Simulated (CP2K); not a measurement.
Runs of CP2K 2026.2 on SnS2. The structure is hexagonal, space group P6_3mc (No. 186). The conventional cell has a = 3.676 Å, b = 3.676 Å, c = 12.339 Å, α = 90.00°, β = 90.00°, γ = 120.00°. Sn (site symmetry 3m) has 6 S at 2.58 Å as nearest neighbours. S (site symmetry 3m) has 3 Sn at 2.58 Å as nearest neighbours. S (site symmetry 3m) is surrounded by 3 Sn at 2.58 Å. Measurements of this composition are mostly on another form, of space group No. 164.

| level | potentials or basis | smearing | EPS_DEFAULT | NGRIDS | points a segment of the path (NPOINTS) | bands added on the path | CUTOFF of the grids | gap on the mesh (eV) | pressure (GPa) | largest force (eV/Å) |
| --- | --- | --- | --- | --- | --- | --- | --- | --- | --- | --- |
| PBEsol | POTENTIAL_UZH Sn GTH-PBE-q4, S GTH-PBE-q6; TZVP-MOLOPT-PBE-GTH basis | fermi-dirac 0.05 eV | 1.0E-9 | 4 | 6 | 6 | 450 Ry | 1.28 | 2.5 | 0.55 |
| r2SCAN | POTENTIAL_UZH Sn GTH-SCAN-q4, S GTH-SCAN-q6; TZVP-MOLOPT-SCAN-GTH basis | fermi-dirac 0.05 eV | 1.0E-10 | 5 | 6 | 4 | 675 Ry | (c) | -4.3 | (a) |
| TB-mBJ | POTENTIAL_UZH Sn GTH-PBE-q4, S GTH-PBE-q6; TZVP-MOLOPT-PBE-GTH basis | fermi-dirac 0.0259 eV | 1.0E-9 | 5 | 6 | 6 | 675 Ry | 1.81 | - | - |
| LDA | GTH_POTENTIALS Sn GTH-PADE-q4, S GTH-PADE-q6; TZVP-MOLOPT-PBE-GTH basis | fermi-dirac 0.1 eV | 1.0E-9 | 4 | 10 | 6 | 450 Ry | (b) | -2.5 | 0.06 |

Alike in all rows: task band structure; no spin polarisation; cell as given; k mesh 8 × 8 × 3.

Estimate the missing entries.

(a) 0.54; (b) 1.18; (c) 1.62.

Caveats: spin-orbit coupling is left out, which moves the levels of the heavy elements; the basis of atomic orbitals isn't converged, which shifts pressures, moduli and gaps; the potentials were made for another functional, which shifts forces and pressure (some runs); this functional lacks dispersion, which binds the layers, so the pressure and a relaxed spacing across them are unreliable (some runs); this is a model potential without an energy functional, so only levels have meaning (some runs).

A k mesh can miss the band edges, and the runs leave out spin-orbit coupling on Sn.

Wall times with 6 atoms in the input: LDA band structure, 22 s; PBEsol band structure, 30 s; r2SCAN band structure, 63 s; TB-mBJ band structure, 2 min. They ran on 3 MPI ranks of Intel Xeon Platinum 8375C (Ice Lake). Launch command: `OMP_NUM_THREADS=1 mpirun -n 3 cp2k.psmp -i sns2_bands.inp -o sns2_bands.out`. The times give a sense of scale, and aren't a controlled comparison. The hosts were shared with other jobs.
